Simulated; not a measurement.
Wanted: the native input for a run.

```
Task                : single point
Functional          : PBE
Potentials or basis : built-in PAW
Cutoff              : 420 eV (not typed: the program's choice for these potentials)
k mesh              : 8 × 8 × 5
Occupations         : gaussian, width 0.019 eV
Spin                : no spin polarisation
```

PtS:

```
CELL_PARAMETERS angstrom
3.49446 0.00000 0.00000
0.00000 3.49446 0.00000
0.00000 0.00000 6.11629
ATOMIC_POSITIONS crystal
Pt 0.00000 0.50000 0.00000
Pt 0.50000 0.00000 0.50000
S 0.00000 0.00000 0.25000
S 0.00000 0.00000 0.75000
```

The cell comes from a database or a generator and needn't be the stable form of this composition.

These files were run (other wordings do the same):

input.yaml

```yaml
crystal:
  lattice:
    - [3.49446173, 0.0, 0.0]
    - [0.0, 3.49446173, 0.0]
    - [0.0, 0.0, 6.11629389]
  atoms:
    - { symbol: Pt, position: [0.0, 0.5, 0.0] }
    - { symbol: Pt, position: [0.5, 0.0, 0.5] }
    - { symbol: S, position: [0.0, 0.0, 0.25] }
    - { symbol: S, position: [0.0, 0.0, 0.75] }
hamiltonian:
  xc: pbe
  pseudopotentials: { kind: paw }
kpoints:
  mp_grid: { grid: [8, 8, 5] }
scf:
  occupations: { method: gaussian, width: 0.019 }
output:
  forces: true
  stress: true
  eigenvalues: true
```

Potentials or basis: built-in PAW.

Run with:

```sh
$ dft run input.yaml --threads 2 --pin off --max-ram 5632MiB --backend cpu --events-out ev --progress --plain --runs-dir out
```

It gave:

```json
{
  "Pressure": "2.6 GPa",
  "Band gap on the k mesh": "0.46 eV, direct"
}
```

Caveat: odd divisions of the mesh miss points on the zone boundary, where band edges often lie, so the gap on the mesh can be too wide; spin-orbit coupling is left out, which moves the levels of the heavy elements.

Run time: 4.6 s on 2 threads of Intel(R) Xeon(R) Processor @ 2.50GHz (Skylake/Cascade Lake), on a shared host, peak memory 0.4 GiB.
